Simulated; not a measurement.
Input and command of a calculation (plane waves; scalar-relativistic PAW potentials unless the input names others):

```yaml
crystal:
  lattice:
    - [0.0, 2.2863730475, 2.2863730475]
    - [2.2863730475, 0.0, 2.2863730475]
    - [2.2863730475, 2.2863730475, 0.0]
  atoms:
    - { symbol: Li, position: [0.25, 0.25, 0.25] }
    - { symbol: Li, position: [0.75, 0.75, 0.75] }
    - { symbol: O, position: [0.0, 0.0, 0.0] }
basis:
  ecutwfc: 500
kpoints:
  mp_grid: { grid: [8, 8, 8] }
hamiltonian:
  xc: r2scan
scf:
  occupations: { method: gaussian, width: 0.02 }
  convergence: { dr2_threshold: 1.0e-16 }
  max_iter: 75
output:
  forces: true
  eigenvalues: true
  stress: true
```

```bash
dft run input.yaml --threads 1 --pin off --max-ram 2560MiB --backend cpu --events-out ev --progress --plain --runs-dir out
```

Abridged log:
```
Basis set: ecut = 500 eV, 609 PW (Γ), exchange–correlation on 96×96×96 points (64 copies of the dense FFT grid, shifted against one another)
Bands: 10, of which v1, the nominal top of the filled ones, is band 6 counted from 1 (5 counted from 0)
Symmetry: 48 space group operations
k-points: 29 of 512
SCF iter   1: F=—  HF=-982.102908 eV  |F-HF|=—  |Δ(HF+E_count)|=         —  Δρ=6.81e-3  dr2=1.22e-2  dr2_τ=6.31e-2  ethr=1.77e-3  ⟨swp⟩=5.9  Hψ=1713  notcnv=0
SCF iter   2: F=—  HF=-982.197189 eV  |F-HF|=—  |Δ(HF+E_count)|=   9.43e-2  Δρ=5.23e-3  dr2=2.24e-3  dr2_τ=6.92e-4  ethr=1.02e-4  ⟨swp⟩=3.0  Hψ=920  notcnv=0
SCF iter   3: F=—  HF=-982.196965 eV  |F-HF|=—  |Δ(HF+E_count)|=   2.24e-4  Δρ=1.75e-3  dr2=5.26e-4  dr2_τ=4.34e-5  ethr=1.87e-5  ⟨swp⟩=2.1  Hψ=492  notcnv=0
SCF iter   4: F=—  HF=-982.196911 eV  |F-HF|=—  |Δ(HF+E_count)|=   5.44e-5  Δρ=6.46e-4  dr2=5.01e-5  dr2_τ=4.79e-6  ethr=4.39e-6  ⟨swp⟩=1.7  Hψ=309  notcnv=0
SCF iter   5: F=—  HF=-982.196906 eV  |F-HF|=—  |Δ(HF+E_count)|=   4.67e-6  Δρ=1.44e-4  dr2=1.34e-6  dr2_τ=3.29e-7  ethr=4.17e-7  ⟨swp⟩=1.0  Hψ=292  notcnv=0
SCF iter   6: F=—  HF=-982.196904 eV  |F-HF|=—  |Δ(HF+E_count)|=   2.35e-6  Δρ=2.65e-5  dr2=5.18e-8  dr2_τ=8.95e-9  ethr=1.11e-8  ⟨swp⟩=2.2  Hψ=470  notcnv=0
SCF iter   7: F=—  HF=-982.196904 eV  |F-HF|=—  |Δ(HF+E_count)|=   5.67e-9  Δρ=1.71e-6  dr2=2.42e-10  dr2_τ=4.59e-11  ethr=4.31e-10  ⟨swp⟩=2.0  Hψ=464  notcnv=0
SCF iter   8: F=—  HF=-982.196904 eV  |F-HF|=—  |Δ(HF+E_count)|=  1.25e-10  Δρ=4.56e-7  dr2=6.07e-11  dr2_τ=3.11e-12  ethr=2.02e-12  ⟨swp⟩=2.2  Hψ=437  notcnv=0
SCF iter   9: F=—  HF=-982.196904 eV  |F-HF|=—  |Δ(HF+E_count)|=  9.55e-12  Δρ=2.29e-8  dr2=1.56e-13  dr2_τ=3.82e-15  ethr=5.06e-13 (applied; sched 1.00e-12)  ⟨swp⟩=2.2  Hψ=383  notcnv=0
SCF iter  10: F=-982.196904 eV  HF=-982.196904 eV  |F-HF|=1.14e-13  |Δ(HF+E_count)|=    0.00e0  Δρ=7.04e-10  dr2=6.39e-17  dr2_τ=1.64e-17  ethr=1.00e-12  ⟨swp⟩=2.0  Hψ=882  notcnv=0
SCF 1 converged in 10 iterations: F = -982.196904 eV  dr2 = 6.39e-17
SCF converged after 10 iterations
Free energy (F): -982.196904 eV
Harris-Foulkes:  -982.196904 eV  (|F-HF|=1.14e-13)
Internal energy: -982.196904 eV  (E = F + TS)
E sigma→0 (E₀):  -982.196904 eV
Fermi energy:    5.618215 eV
--- Forces (eV/Å), atoms counted from 1 ---
  atom   1  Li     0.00000000     0.00000000     0.00000000
  atom   2  Li     0.00000000     0.00000000     0.00000000
  atom   3  O      0.00000000     0.00000000     0.00000000
--- Stress (GPa, compression-positive) ---
        0.006347       0.000000       0.000000
        0.000000       0.006347       0.000000
        0.000000       0.000000       0.006347
  P = ⅓ Tr σ = 0.0063 GPa (0.063 kbar)
```

One setting here is needlessly strict: a threshold far tighter than needed (scf.convergence.dr2_threshold: not typed → 1e-16). It leaves the result as it was and can only cost iterations: the run converged in 10 SCF iterations with an energy at zero smearing within 0.01 meV/atom of the reference's, pressure 0.01 GPa, largest force 0.000 eV/Å, gap on the mesh 5.77 eV. A reference run from the same start on usual settings converged with pressure 0.01 GPa, largest force 0.000 eV/Å, gap on the mesh 5.77 eV.

It took 1.4 s on 1 thread of Arm Neoverse V2, with other jobs on the host, peak memory 0.31 GiB.